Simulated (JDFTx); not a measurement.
**TiPt under changes of volume**

One of the cells (16.261 Å³/atom); the others are scaled copies at fixed shape and fractional positions:

```xyz
2
Lattice="3.1920 0.0000 0.0000 0.0000 3.1920 0.0000 0.0000 0.0000 3.1920" Properties=species:S:1:pos:R:3 pbc="T T T"
Pt    0.0000    0.0000    0.0000
Ti    1.5960    1.5960    1.5960
```

```yaml
Program: JDFTx 1.7.0 (patched build)
Functional: PBEsol
Potentials_or_basis: PseudoDojo-SR-PBEsol-0.4.1-standard with smoothed tails
Cutoff: 1143 eV
Density_cutoff: 9143 eV
k_mesh: 8 × 8 × 8
Occupations: fermi-dirac, width 0.05 eV
Spin: no spin polarisation
```

| volume (Å³/atom) | energy over the lowest point (meV/atom) | pressure (GPa) |
| --- | --- | --- |
| 15.286 | 0.94 | 2.6 |
| 15.611 | 0.00 | -1.7 |
| 15.936 | ? | ? |
| 16.261 | 22.00 | -8.9 |
| 16.587 | 43.23 | -11.9 |
| 16.912 | 70.27 | -14.6 |
| 17.237 | 102.47 | -17.0 |

Problem. What does the run at 15.936 Å³/atom give?

Solution. Energy over the lowest point 7.32 meV/atom; pressure -5.5 GPa.

Worked out: A Birch-Murnaghan fit of order 3 (a polynomial in V^(-2/3)) to the other rows has its minimum at 15.48 Å³/atom with B0 = V·E''(V) = 203 GPa and B' = 4.5. It gives 7.33 meV/atom at 15.936 Å³/atom, against the run's 7.32, and -dE/dV = -5.5 GPa, against -5.5.

Energies are extrapolated to zero smearing.

Cost: 7 timed runs behind this (PBEsol equation of state; inputs of 2 atoms) took 1.9 to 2.8 min of wall time each (median 2.3 min), on one thread of Arm Neoverse V1. Launch command: `jdftx -c 1 -i TiPt.in -o TiPt.out`. The hosts were shared, so the times are rough.
